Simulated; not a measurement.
Two states of CrBrO

```
Cr O Br
1.0
     3.86474    0.00000    0.00000
     0.00000    6.46692    0.00000
     0.00000    0.00000    8.36377
Cr O Br
4 4 4
Cartesian
  0.9662 0.8084 0.8531
  0.9662 4.0418 0.8531
  2.8986 2.4251 7.5107
  2.8986 5.6586 7.5107
  0.9662 2.4251 8.0710
  0.9662 5.6586 8.0710
  2.8986 0.8084 0.2927
  2.8986 4.0418 0.2927
  0.9662 2.4251 2.6764
  0.9662 5.6586 2.6764
  2.8986 0.8084 5.6874
  2.8986 4.0418 5.6874
```

The numbers come from plane-wave PAW DFT: PBE, with U_eff = 2.36 eV on Cr d (atomic projectors), 420 eV, 5×3×3 Γ-centred k points, cold occupations (width 0.0676 eV). Nothing was relaxed.

State A: Cr1 up, Cr2 up, Cr3 up, Cr4 down (collinear spin). State B: Cr1 up, Cr2 up, Cr3 up, Cr4 up (collinear spin).

Which state is lower, and how do they differ?

State B is lower by 2.5 meV an atom at zero smearing.

| state | free energy (meV/atom) | largest moment in a small sphere (μB) | net moment (μB/cell) | gap on mesh (eV) | pressure (GPa) | largest force (eV/Å) |
| --- | --- | --- | --- | --- | --- | --- |
| A | 2.5 | 2.46 | 6.00 | 1.04 | 7.3 | 1.40 |
| B | 0.0 | 2.47 | 12.00 | 0.66 | 7.5 | 1.36 |

Origin: a database entry at a rescaled volume. Caveats: an odd or shifted mesh can miss the band edges, so this level's true gap may be smaller.

Run times: of two timed runs behind this (inputs of 12 atoms), the shorter took 88 s of wall time and the longer 94 s, on 2 threads (processor not recorded). The program was a development build.
